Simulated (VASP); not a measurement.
Wanted: the native input for a VASP 6.6.1 run.

```yaml
Task: single point
Functional: LDA
Potentials_or_basis: VASP PAW LDA potentials, release 64 (Li_sv, Ag)
Cutoff: 520 eV
k_mesh: 14 × 14 × 14
Occupations: gaussian, width 0.1 eV
Spin: no spin polarisation
Dipole_correction: no
Further_INCAR_settings: ALGO = Normal; EDIFF = 1e-07; NBANDS = 14
```

The structure of LiAg lies in POSCAR:

```
LiAg
1.0
    3.0468841362      0.0000000000      0.0000000000
    0.0000000000      3.0468841362      0.0000000000
    0.0000000000      0.0000000000      3.0468841362
Li Ag
1 1
Direct
    0.0000000000      0.0000000000      0.0000000000
    0.5000000000      0.5000000000      0.5000000000
```

The input as run:

INCAR

```
SYSTEM = LiAg
  PREC = Accurate
  ENCUT = 520
  EDIFF = 1E-7
  ISMEAR = 0
  SIGMA = 0.1
  LREAL = .False.
  LASPH = .True.
  NELM = 100
  ALGO = Normal
  ISIF = 2
  LWAVE = .False.
  LCHARG = .False.
  GGA = CA
  NBANDS = 14
```

KPOINTS

```
regular mesh
0
Gamma
  14 14 14
  0 0 0
```

Potentials or basis: VASP PAW LDA potentials, release 64 (Li_sv, Ag).

The run is started by

```sh
$ cat potpaw_LDA.64/Li_sv/POTCAR potpaw_LDA.64/Ag/POTCAR > POTCAR
$ mpirun -np 1 vasp_std > vasp.out
```

Results of the run:

```
Band gap on the k mesh : none (metal or under the smearing width)
```

Run time: 15 s on 1 thread of Intel(R) Xeon(R) Platinum 8488C (Sapphire Rapids) (shared host), peak memory 0.16 GiB.
